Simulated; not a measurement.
# Relaxation of LaBi

The start is LaBi, a borrowed structure type, volume estimated. Where does it settle when we relax cell and atoms, and what is it like there?

Method: DFT, r2SCAN, no spin polarisation, plane waves, PAW.

**Experimental background.**

“Asymmetric mass acquisition in LaBi - a new topological semimetal candidate”, 2016, arxiv:1604.08945 quotes, for a bulk crystal of LaBi: lattice constant a 6.5799 Å.

How close the calculation comes is told below.

### Step 1. The cell

It takes space group Fm-3m (No. 225, cubic). The conventional cell has a = 6.575 Å, b = 6.575 Å, c = 6.575 Å, α = 90.00°, β = 90.00°, γ = 90.00°. La (site symmetry m-3m) has 6 Bi at 3.29 Å as nearest neighbours. Bi (site symmetry m-3m) is surrounded by 6 La at 3.29 Å.

In its conventional cell, by symmetry (the run takes the cell typed in the input):

```cif
data_structure
_symmetry_space_group_name_H-M 'Fm-3m'
_symmetry_Int_Tables_number 225
_cell_length_a 6.5749
_cell_length_b 6.5749
_cell_length_c 6.5749
_cell_angle_alpha 90.000
_cell_angle_beta 90.000
_cell_angle_gamma 90.000
_cell_volume 284.23
loop_
_atom_site_label
_atom_site_type_symbol
_atom_site_symmetry_multiplicity
_atom_site_Wyckoff_symbol
_atom_site_fract_x
_atom_site_fract_y
_atom_site_fract_z
_atom_site_occupancy
La1 La 4 a 0.00000 0.00000 0.00000 1
Bi1 Bi 4 b 0.50000 0.00000 0.00000 1
```

It starts from an earlier solution of the starting cell (checkpoint.read).

### Step 2. The relaxation

Contents of input.yaml:

```yaml
crystal:
  lattice:
    - [0.0, 3.287448, 3.287448]
    - [3.287448, 0.0, 3.287448]
    - [3.287448, 3.287448, 0.0]
  atoms:
    - { symbol: La, position: [0.0, 0.0, 0.0] }
    - { symbol: Bi, position: [0.5, 0.5, 0.5] }
  symmetry: { tolerance: 0.0003 }
kpoints:
  mp_grid: { grid: [9, 9, 9], shift: [0, 0, 0] }
magnetization:
  spin_polarized: false
scf:
  occupations: { method: fermi_dirac }
  lower_state_search: "off"
hamiltonian:
  pseudopotentials: { kind: paw }
  xc: r2scan
basis:
  ecutwfc: 500
  fft_grid_basis: typed
relax:
  max_steps: 40
  cell: { p_target: 0.0 }
output:
  forces: true
  stress: true
  eigenvalues: true
  bader: true
  populations: true
  elf: true
  write_potential: true
  volumetric_format: npy
  dos:
    e_range: [-12, 8]
    de: 0.05
    projected: { site_lists: { Bi: [Bi], La: [La] } }
  write_density: true
checkpoint:
  read: saved_state
```

On the command line:

```sh
$ dft run input.yaml --threads 2 --pin off --max-ram 3584MiB --backend cpu --events-out ev --progress --plain --runs-dir out
```

What it wrote, shortened:

```text
Warning: RAYON_NUM_THREADS=2 ignored (pool sized by the plan → 2); use --threads N
La: projections on atomic orbitals take those of the free atom [Kr 4d10] 4f0 5s2 5p6 5d1 6s2, of charge +0.00 (hamiltonian.pseudopotentials.projection_atoms); the dataset's partial waves leave at most 1.9e-5 of an orbital's norm unspanned inside its sphere
[...]
Pseudopotentials: kind: paw
Pseudopotential: La, paw, valence charge 11, recommended cutoff 500 eV (meta_gga), La.paw
Pseudopotential: Bi, paw, valence charge 15, recommended cutoff 500 eV (meta_gga), Bi.paw
Functional definition: r2SCAN
[...]
Crystal: 2 atoms, lattice volume = 71.057 Å³
Basis set: ecut = 500 eV, 1807 PW (Γ), exchange–correlation on 144×144×144 points (64 copies of the dense FFT grid, shifted against one another)
Bands: 17, of which v1, the nominal top of the filled ones, is band 13 counted from 1 (12 counted from 0)
Symmetry: 48 space group operations
Space group: Fm-3m (ITA 225), of the structure as read, at distance tolerance 1.2e-3 Å
k-points: 35 of 729
[...]
SCF iter   1: F=-18678.338792 eV  HF=-18678.378043 eV  |F-HF|=3.93e-2  |Δ(HF+E_count)|=         —  Δρ=5.67e-4  dr2=2.13e-4  dr2_τ=1.66e-2  ethr=1.03e-6  ⟨swp⟩=3.1  Hψ=4675  notcnv=0
[...]
relax step   1: F+E_penalty+E_count = -18678.34126752 eV  Δ(F+E_penalty+E_count) = +0.000e0 eV  max|allowed force component| = 6.827e-29 eV/Å  Δτ_max = 0.0000 Å  P = +2.160 GPa  Ω = 71.057 Å³  (5 SCF iters, dr2 threshold 1.00e-7 eV, accepted)
[...]
relax step   2: F+E_penalty+E_count = -18678.35124917 eV  Δ(F+E_penalty+E_count) = -9.982e-3 eV  max|allowed force component| = 1.348e-29 eV/Å  Δτ_max = 0.0000 Å  P = -1.244 GPa  Ω = 75.829 Å³  energy of the carried Pulay correction = -8.470e-4 eV  (7 SCF iters, dr2 threshold 2.00e-7 eV, accepted)
[...]
SCF iter   6: F=-18678.359209 eV  HF=-18678.359209 eV  |F-HF|=1.73e-8  |Δ(HF+E_count)|=   2.79e-7  Δρ=4.51e-6  dr2=1.43e-8  dr2_τ=7.40e-10  ethr=7.69e-10  ⟨swp⟩=11.9  Hψ=5337  notcnv=0
[...]
```

### Step 3. More of the same log

Output, continued, shortened:

```text
relax step   3: F+E_penalty+E_count = -18678.35920903 eV  Δ(F+E_penalty+E_count) = -7.960e-3 eV  max|allowed force component| = 3.829e-29 eV/Å  Δτ_max = 0.0000 Å  P = -0.080 GPa  Ω = 74.013 Å³  energy of the carried Pulay correction = -5.312e-4 eV  (6 SCF iters, dr2 threshold 2.00e-7 eV, accepted)
[...]
relax step   4: F+E_penalty+E_count = -18678.35925995 eV  Δ(F+E_penalty+E_count) = -5.092e-5 eV  max|allowed force component| = 3.061e-28 eV/Å  Δτ_max = 0.0000 Å  P = +0.003 GPa  Ω = 73.891 Å³  energy of the carried Pulay correction = -5.097e-4 eV  (4 SCF iters, dr2 threshold 1.61e-8 eV, accepted)
[...]
--- Relaxed structure (4 steps of the walk, 4 accepted, 1 SCFs on fresh bases) ---
  F+E_penalty+E_count = -18678.35979678 eV   max|allowed force component| = 3.069e-28 eV/Å   (the final SCF, on the basis selected at the relaxed cell)
  cell:  # Å, volume = 73.8907 Å³
    - [-4.458450528783641e-34, 3.330580110585666, 3.330580110585666]
    - [3.330580110585666, 2.292917414803014e-34, 3.330580110585666]
    - [3.330580110585666, 3.330580110585666, -5.222756333717979e-34]
  atoms:
    - { symbol: La, position: [-7.628170184652144e-36, 7.323043377238098e-36, 1.586659398414188e-35] }
    - { symbol: Bi, position: [0.5000000000000001, 0.5000000000000001, 0.5000000000000001] }
--- Löwdin populations: 2 sites ---
  site symbol       q [e]
     0     La     10.4788
     1     Bi     15.4937
  spilling = 0.001057 (of n_electrons = 26.000000)
--- Bader charges: 2 sites ---
  site symbol  charge [e]  shift [e]
     0     La      1.5694     0.0000
     1     Bi     -1.5694     0.0000
  estimated error of the sums over rays = 4.0e-4 e
```

It took 29 s on 2 threads of Arm Neoverse V1, shared host; peak memory 0.62 GiB.

Step by step:

```tsv
step	energy from step 1 (eV/cell)	largest force component (eV/Å)	pressure (GPa)	volume (Å³)
1	0.0000	0.0000	2.16	71.06
2	-0.0100	0.0000	-1.24	75.83
3	-0.0179	0.0000	-0.08	74.01
4	-0.0180	0.0000	0.00	73.89
5	-0.0185	0.0000	0.01	73.89
```

Step 1 is the start. Step 5 repeats the geometry before on a plane-wave basis chosen anew for that cell, so the energy can jump there without any move; the table keeps such jumps.

| input's cell | before | after | change |
| --- | --- | --- | --- |
| a (Å) | 4.649 | 4.710 | +1.3 % |
| b (Å) | 4.649 | 4.710 | +1.3 % |
| c (Å) | 4.649 | 4.710 | +1.3 % |
| volume (Å³/atom) | 35.53 | 36.95 | +4.0 % |

### Step 4. Density of states

Counts of states in windows (eV from the Fermi level; tetrahedra), total and projected:

```tsv
from	to	total	Bi p	La d	La f
-4.0	-3.0	0.12	0.07	0.03	0.00
-3.0	-2.0	1.57	0.95	0.33	0.02
-2.0	-1.0	3.42	2.11	1.13	0.07
-1.0	0.0	0.88	0.56	0.22	0.07
0.0	1.0	0.38	0.04	0.28	0.05
```

The bands computed are complete only to about 1.9 eV above the Fermi level.

### Step 5. Atomic charges

By element, from the tables in the log (a charge is positive for electrons lost): Löwdin charges also hold the electrons that the projection spills.

```tsv
element	atoms	Bader charge (e)	Bader volume (Å³)	Löwdin charge (e)
La	1	+1.57	25.5	+0.52
Bi	1	-1.57	48.4	-0.49
```

### Step 6. Maps of the fields

Maps in the plane spanned by b and c at height 0.500 along a (axes of the input's cell), one cell: b runs left to right (14 points from zero), c bottom to top (14 points), 60° apart. Inside the augmentation spheres the fields are the smooth ones.

Valence density. Ten steps from '0' (0.04 e/Å³) to '9' (8.20 e/Å³), finer at the low end (step k begins (100^(k/10) - 1)/99 of the way up):
```
00011100000000
00122221000000
01223332210000
01234554321000
01235787532100
00235899853200
00124799974210
00023589985320
00012357875321
00001234554321
00000122333221
00000001222210
00000000011100
00000000000000
```

ELF. Ten even steps from '0' (0.04) to '9' (0.59):
```
24788874200000
27999999720000
38998789983000
38987777898300
28977434779820
27987300378972
14997408047994
22798730037897
20289774347798
30038987777898
30003899878998
20000279999997
20000024788874
12233221223322
```

Atoms within 0.2 Å of the plane, in fractions of b and c: Bi at (0.50, 0.50).

### Step 7. Results

| quantity | value |
| --- | --- |
| moves | 3 |
| energy gained | 9.0 meV/atom |
| largest move | 0.00 Å |
| space group (0.01 Å), before / after | Fm-3m / Fm-3m |
| cell | a = 4.710 Å, b = 4.710 Å, c = 4.710 Å, α = 60.00°, β = 60.00°, γ = 60.00° |
| volume | 36.95 Å³/atom (+4.0 %) |
| pressure at the end | 0.01 GPa |
| formation energy (elements from separate runs) | -1.31 eV/atom |
| character | metal |
| density of states, mean within 0.25 eV of the Fermi level | 0.085 per eV per cell |
| Bader charges | La +1.57, Bi -1.57 e |

In words: The volume grew by 4.0 %, and the atoms end where they began within the cell; the energy fell by 9.0 meV per atom. The run held to 48 symmetry operations, so a lower structure without them is not ruled out. Bands barely cross the Fermi level: a semimetal or poor metal at this level, where functional and spin-orbit coupling decide; within 0.25 eV of the Fermi level the density of states averages 0.085 per eV per cell, mostly La d (63 %) and Bi p (24 %). Set against separate runs on the elements (La dhcp, Bi A7 rhombohedral), it forms at -1.31 eV per atom, which says nothing yet of rival compounds. By Bader's partition La gives up most (+1.57 e) and Bi takes most (-1.57 e).

Measured lattice constant a of LaBi: 6.5799 Å (quoted in “Asymmetric mass acquisition in LaBi - a new topological semimetal candidate”, 2016, arxiv:1604.08945). This calculation gives 6.661 Å (+1.2 %). The calculation has no thermal expansion or zero-point motion, which count for tenths of a per cent.
